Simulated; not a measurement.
Runs of the program on Si. Symmetry: I4_1/amd, No. 141, tetragonal system. Conventional cell: a = 4.743 Å, b = 4.743 Å, c = 2.659 Å, α = 90.00°, β = 90.00°, γ = 90.00°. Si (site symmetry -4m2) is surrounded by 6 Si at 2.46 to 2.66 Å. This isn't the form of Si at room conditions, which is diamond.

| level | k mesh | cutoff (eV) | mesh quality | V0 of scaled cells (Å³/atom) | B0 (GPa) |
| --- | --- | --- | --- | --- | --- |
| r2SCAN | 11 × 11 × 11 | 500 | not flagged | (c) | 111 |
| PBE0 | 6 × 6 × 6 | 420 | coarse | 15.03 | 126 |
| PBEsol | 11 × 11 × 11 | 420 | not flagged | (a) | (b) |
| LDA | 11 × 11 × 11 | 420 | not flagged | 14.84 | 117 |

Alike in all rows: task equation of state; potentials or basis built-in PAW; no spin polarisation; cell as given; smearing fermi-dirac 0.05 eV.

Q: Estimate the missing entries.

A: (a) 15.04; (b) 116; (c) 15.27.

Caveats: some runs use coarse meshes; the cell was scaled at fixed shape and fractional positions, which overstates the stiffness of a crystal with free parameters, most of all of layers and chains; the PAW data sets were made with another functional, which shifts forces and pressure a little (some runs).

Wall-clock times with 2 atoms in the input: LDA equation of state, 19 s; PBEsol equation of state, 23 s; r2SCAN equation of state, 45 s; PBE0 equation of state, 3.7 min. They ran on 2 threads of Intel Xeon at 2.5 GHz (Skylake/Cascade Lake). This isn't a like-for-like benchmark. The hosts were shared, so the times are rough. The program was a development build.
